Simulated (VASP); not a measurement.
# K2Se (Fm-3m) in VASP: notebook, part 2 of 2

VASP 6.6.1. Earlier steps stand in the parts before.

## Step 3: Single point, PBE

INCAR

```
PREC     = Accurate       # precision mode
ENCUT    = 520            # plane-wave cutoff, eV
EDIFF    = 1E-6           # SCF threshold, eV
ISMEAR   = 0              # smearing method
SIGMA    = 0.1            # smearing width, eV
LREAL    = F              # projectors in reciprocal space
LASPH    = T              # aspherical terms in the spheres
NELM     = 100            # most SCF steps
ALGO     = Normal         # electronic algorithm
ISIF     = 2              # what is computed and relaxed
LWAVE    = F              # write WAVECAR
LCHARG   = T              # write CHGCAR
GGA      = PE             # functional
LELF     = T              # ELF
LVHAR    = T            
NBANDS   = 19             # bands
```

KPOINTS

```
regular mesh
0
Gamma
  4 4 4
```

POSCAR

```
K2Se
1.0
    0.0000000000      3.8380000000      3.8380000000
    3.8380000000      0.0000000000      3.8380000000
    3.8380000000      3.8380000000      0.0000000000
K Se
2 1
Direct
    0.2500000000      0.2500000000      0.2500000000
    0.7500000000      0.7500000000      0.7500000000
    0.0000000000      0.0000000000      0.0000000000
```

Potentials or basis: VASP PAW PBE potentials, release 64 (K_sv, Se).

Run with:

```console
cat potpaw_PBE.64/K_sv/POTCAR potpaw_PBE.64/Se/POTCAR > POTCAR
mpirun -np 1 vasp_std > vasp.out
```

OUTCAR:

```text
PREC = Accurate
   ENCUT = 520
   EDIFF = 1E-6
   ISMEAR = 0
   LREAL = F
   LASPH = T
   NELM = 100
   ISIF = 2
   GGA = PE

 ion  position               nearest neighbor table
   1  0.250  0.250  0.250-
   2  0.750  0.750  0.750-
   3  0.000  0.000  0.000-

  LATTYP: Found a face centered cubic cell.
 ALAT       =     7.6760000000

  Lattice vectors:

 A1 = (   0.0000000000,   3.8380000000,   3.8380000000)
 A2 = (   3.8380000000,   0.0000000000,   3.8380000000)
 A3 = (   3.8380000000,   3.8380000000,   0.0000000000)

Analysis of symmetry for initial positions (statically):
=====================================================================
 Subroutine PRICEL returns:
 Original cell was already a primitive cell.

 Routine SETGRP: Setting up the symmetry group for a
 face centered cubic supercell.

 Subroutine GETGRP returns: Found 48 space group operations
 (whereof 48 operations were pure point group operations)
 out of a pool of 48 trial point group operations.
[... 144 lines left out ...]
  ---------------------------------------------------
  free energy    TOTEN  =        -8.91148430 eV

  energy without entropy =       -8.91148430  energy(sigma->0) =       -8.91148430

 E-fermi :  -0.1227     XC(G=0):  -7.1442

 val. band max:       -0.6343482393   @ k =   0.5000   0.5000   0.0000
 cond. band min:       1.5165535598   @ k =   0.0000   0.0000   0.0000
 fundamental gap:      2.1509017991
 Fermi energy:        -0.1227082882

 k-point     1 :       0.0000    0.0000    0.0000
  band No.  band energies     occupation
      1     -29.9777      2.00000
      2     -29.9232      2.00000
      3     -13.5536      2.00000
      4     -13.5536      2.00000
      5     -13.5536      2.00000
      6     -13.3757      2.00000
[... 153 lines left out ...]
      6     -13.4756      2.00000
[... 11 lines left out ...]
     18       6.3647      0.00000
     19       6.7102      0.00000

------------------------ aborting loop because EDIFF is reached ----------------------------------------

  FORCE on cell =-STRESS in cart. coord.  units (eV):
  Direction    XX          YY          ZZ          XY          YZ          ZX
  --------------------------------------------------------------------------------------
  -------------------------------------------------------------------------------------
  Total        0.3497415      0.3497415      0.3497415     -0.0000000      0.0000000      0.0000000
  in kB        4.9557896      4.9557896      4.9557896     -0.0000000      0.0000000      0.0000000
  external PRESSURE =       4.9557896 kB  Pullay stress =       0.0000000 kB

 VOLUME and BASIS-vectors are now :
 -----------------------------------------------------------------------------
  energy-cutoff  :      520.00
  volume of cell :      113.07
      direct lattice vectors                 reciprocal lattice vectors
     0.000000000  3.838000000  3.838000000    -0.130276186  0.130276186  0.130276186
     3.838000000  0.000000000  3.838000000     0.130276186 -0.130276186  0.130276186
     3.838000000  3.838000000  0.000000000     0.130276186  0.130276186 -0.130276186

 POSITION                                       TOTAL-FORCE (eV/Angst)
 -----------------------------------------------------------------------------------
      1.91900      1.91900      1.91900         0.000000     -0.000000     -0.000000
      5.75700      5.75700      5.75700        -0.000000     -0.000000      0.000000
      0.00000      0.00000      0.00000         0.000000      0.000000      0.000000
 -----------------------------------------------------------------------------------
    total drift:                               -0.000000     -0.000000      0.000000

  FREE ENERGIE OF THE ION-ELECTRON SYSTEM (eV)
  ---------------------------------------------------
  free  energy   TOTEN  =        -8.9114842997 eV

  energy  without entropy=       -8.9114842997  energy(sigma->0) =       -8.91148430
```

Wall time 18 s (1 thread of Intel Xeon Platinum 8488C (Sapphire Rapids), shared host); peak memory 0.23 GiB.

What came out:

```yaml
Free_energy: -8.9115 eV
Pressure: 0.5 GPa
Band_gap_on_the_k_mesh: 2.15 eV, indirect (least direct gap 2.28 eV)
```

Levels at points of the mesh, in eV from the valence-band top:
| k point | band 8 | band 9 | band 10 | band 11 | band 12 | band 13 | band 14 | band 15 | band 16 | band 17 |
| --- | --- | --- | --- | --- | --- | --- | --- | --- | --- | --- |
| (0.00, 0.00, 0.00) | -12.74 | -10.02 | -0.13 | -0.13 | -0.13 | 2.15 | 5.32 | 5.32 | 7.34 | 7.34 |
| (0.50, 0.00, 0.00) | -12.83 | -9.86 | -0.66 | -0.03 | -0.03 | 4.52 | 4.70 | 5.54 | 5.54 | 7.31 |
| (0.50, 0.50, 0.00) | -12.69 | -9.82 | -0.76 | 0.00 | 0.00 | 3.37 | 4.95 | 6.40 | 6.54 | 7.22 |

## Step 4: Single point, PBE

INCAR

```
SYSTEM = K2Se
ALGO     = Normal         ! electronic algorithm
EDIFF    = 1E-6           ! SCF threshold, eV
ENCUT    = 520            ! plane-wave cutoff, eV
GGA      = PE             ! functional
ISIF     = 2              ! what is computed and relaxed
ISMEAR   = 0              ! smearing method
LASPH    = .True.         ! aspherical terms in the spheres
LCHARG   = .False.        ! write CHGCAR
LREAL    = .False.        ! projectors in reciprocal space
LWAVE    = .False.        ! write WAVECAR
NBANDS   = 19             ! bands
NELM     = 100            ! most SCF steps
PREC     = Accurate       ! precision mode
SIGMA    = 0.1            ! smearing width, eV
```

KPOINTS

```
Automatic mesh
0
Gamma
  1 1 1
  0.25 0.25 0.25
```

POSCAR is that of step 3.

Run with:

```console
cat potpaw_PBE.64/K_sv/POTCAR potpaw_PBE.64/Se/POTCAR > POTCAR
mpirun -np 1 vasp_std > vasp.out
```

Wall time 7.3 s (1 thread of Intel Xeon Platinum 8488C (Sapphire Rapids), shared host); peak memory 0.22 GiB.

It converged, with:

```yaml
Free_energy: -8.7654 eV
Pressure: -1.2 GPa
Band_gap_on_the_k_mesh: 3.26 eV, direct
```

Levels at points of the mesh, in eV from the valence-band top:
```tsv
k point	band 9	band 10	band 11	band 12	band 13	band 14	band 15	band 16
(0.25, 0.25, 0.25)	-9.84	-0.41	0.00	0.00	3.26	5.46	5.46	6.22
```

Caveat: the k mesh is coarse (spacing up to 1.42 Å⁻¹), so the values aren't converged. A k mesh can miss the band edges.

## Step 5: Single point, PBE

INCAR

```
SYSTEM = K2Se
PREC = Accurate
ENCUT = 520
EDIFF = 1E-7
ISMEAR = 0
SIGMA = 0.1
LREAL = .FALSE.
LASPH = .TRUE.
NELM = 100
ALGO = Fast
ISIF = 2
LWAVE = .FALSE.
LCHARG = .FALSE.
GGA = PE
NBANDS = 19
```

KPOINTS

```
regular mesh
0
G
  4 4 4
  0 0 0
```

POSCAR is that of step 4.

Potentials or basis: VASP PAW PBE potentials, release 64 (K_sv, Se).

Run with:

```console
cat potpaw_PBE.64/K_sv/POTCAR potpaw_PBE.64/Se/POTCAR > POTCAR
mpirun -np 1 vasp_std > vasp.out
```

OUTCAR:

```text
SYSTEM = K2Se
   PREC = Accurate
   ENCUT = 520
   EDIFF = 1E-7
   ISMEAR = 0
   LREAL = .FALSE.
   LASPH = .TRUE.
   NELM = 100
   ISIF = 2
   GGA = PE

 ion  position               nearest neighbor table
   1  0.250  0.250  0.250-
   2  0.750  0.750  0.750-
   3  0.000  0.000  0.000-

  LATTYP: Found a face centered cubic cell.
 ALAT       =     7.6760000000

  Lattice vectors:

 A1 = (   0.0000000000,   3.8380000000,   3.8380000000)
[... 348 lines left out ...]

  FORCE on cell =-STRESS in cart. coord.  units (eV):
  Direction    XX          YY          ZZ          XY          YZ          ZX
  --------------------------------------------------------------------------------------
  -------------------------------------------------------------------------------------
  Total        0.3524974      0.3524974      0.3524974     -0.0000000      0.0000000      0.0000000
  in kB        4.9948408      4.9948408      4.9948408     -0.0000000      0.0000000      0.0000000
  external PRESSURE =       4.9948408 kB  Pullay stress =       0.0000000 kB

 VOLUME and BASIS-vectors are now :
 -----------------------------------------------------------------------------
  energy-cutoff  :      520.00
  volume of cell :      113.07
      direct lattice vectors                 reciprocal lattice vectors
     0.000000000  3.838000000  3.838000000    -0.130276186  0.130276186  0.130276186
     3.838000000  0.000000000  3.838000000     0.130276186 -0.130276186  0.130276186
     3.838000000  3.838000000  0.000000000     0.130276186  0.130276186 -0.130276186

 POSITION                                       TOTAL-FORCE (eV/Angst)
 -----------------------------------------------------------------------------------
      1.91900      1.91900      1.91900         0.000000      0.000000      0.000000
      5.75700      5.75700      5.75700        -0.000000     -0.000000     -0.000000
      0.00000      0.00000      0.00000         0.000000     -0.000000      0.000000
 -----------------------------------------------------------------------------------
    total drift:                               -0.000000     -0.000000      0.000000

  FREE ENERGIE OF THE ION-ELECTRON SYSTEM (eV)
  ---------------------------------------------------
  free  energy   TOTEN  =        -8.9114848409 eV

  energy  without entropy=       -8.9114848409  energy(sigma->0) =       -8.91148484
```

OSZICAR:

```text
N       E                     dE             d eps       ncg     rms          rms(c)
DAV:   1     0.156258935774E+03    0.15626E+03   -0.10799E+04   304   0.108E+03
DAV:   2     0.257488046186E+01   -0.15368E+03   -0.15021E+03   336   0.300E+02
DAV:   3    -0.967337777311E+01   -0.12248E+02   -0.12212E+02   527   0.643E+01
[... 15 lines left out ...]
RMM:  19    -0.891148391310E+01   -0.84838E-06   -0.65287E-06   429   0.860E-03    0.277E-03
RMM:  20    -0.891148434181E+01   -0.42871E-06   -0.27061E-06   425   0.570E-03    0.165E-03
RMM:  21    -0.891148467390E+01   -0.33209E-06   -0.12127E-06   406   0.429E-03    0.447E-04
RMM:  22    -0.891148480060E+01   -0.12670E-06   -0.68080E-07   355   0.300E-03    0.179E-04
RMM:  23    -0.891148484095E+01   -0.40347E-07   -0.30320E-07   303   0.219E-03
   1 F= -.89114848E+01 E0= -.89114848E+01  d E =-.284758E-13
```

stdout:

```text
POSCAR found type information on POSCAR K Se
 POSCAR found :  2 types and       3 ions
 scaLAPACK will be used
 LDA part: xc-table for (Slater+PW92), standard interpolation
 POSCAR, INCAR and KPOINTS ok, starting setup
 FFT: planning ... GRIDC
 FFT: planning ... GRID_SOFT
 FFT: planning ... GRID
 WAVECAR not read
 entering main loop
WARNING in EDDRMM: call to ZHEGV failed, returncode =   6  3     14
 num prob RMM:  22    -0.891148480060E+01   -0.12670E-06   -0.68080E-07   355   0.300E-03    0.179E-04
 num prob  num prob  num prob  num prob  num prob  num prob  num prob  num prob  num prob RMM:  23    -0.891148484095E+01   -0.40347E-07   -0.30320E-07   303   0.219E-03
```

Run time: 32 s. Hardware: 1 thread of Intel Xeon Platinum 8488C (Sapphire Rapids), shared host; peak memory 0.23 GiB.

Results:

* Free energy: -8.9115 eV
* Pressure: 0.5 GPa
* Band gap on the k mesh: 2.15 eV, indirect (least direct gap 2.28 eV)

Levels at points of the mesh, in eV from the valence-band top:
| k point | band 8 | band 9 | band 10 | band 11 | band 12 | band 13 | band 14 | band 15 | band 16 | band 17 |
| --- | --- | --- | --- | --- | --- | --- | --- | --- | --- | --- |
| (0.00, 0.00, 0.00) | -12.74 | -10.02 | -0.13 | -0.13 | -0.13 | 2.15 | 5.32 | 5.32 | 7.34 | 7.36 |
| (0.50, 0.00, 0.00) | -12.83 | -9.86 | -0.66 | -0.03 | -0.03 | 4.52 | 4.70 | 5.54 | 5.54 | 7.31 |
| (0.50, 0.50, 0.00) | -12.69 | -9.82 | -0.76 | 0.00 | 0.00 | 3.37 | 4.95 | 6.40 | 6.54 | 7.22 |

A k mesh can miss the band edges.

## Step 6: The runs side by side

| level | k mesh | smearing | mesh quality | gap on the mesh (eV) | pressure (GPa) |
| --- | --- | --- | --- | --- | --- |
| r2SCAN | 2 × 2 × 2 | gaussian 0.01 eV | coarse | 2.51 | 0.1 |
| PBE | 4 × 4 × 4 | gaussian 0.1 eV | not flagged | 2.15 | 0.5 |
| PBE | 1 × 1 × 1, shifted | gaussian 0.1 eV | coarse | 3.26 | -1.2 |

Alike in all rows: task single point; potentials or basis VASP PAW PBE potentials, release 64 (K_sv, Se); no spin polarisation; cell as given; cutoff (eV) 520.

Caveats: some runs use coarse meshes; the PAW data sets were made with another functional, which shifts forces and pressure a little (some runs).

Absolute energies hang on the potentials; compare differences alone.
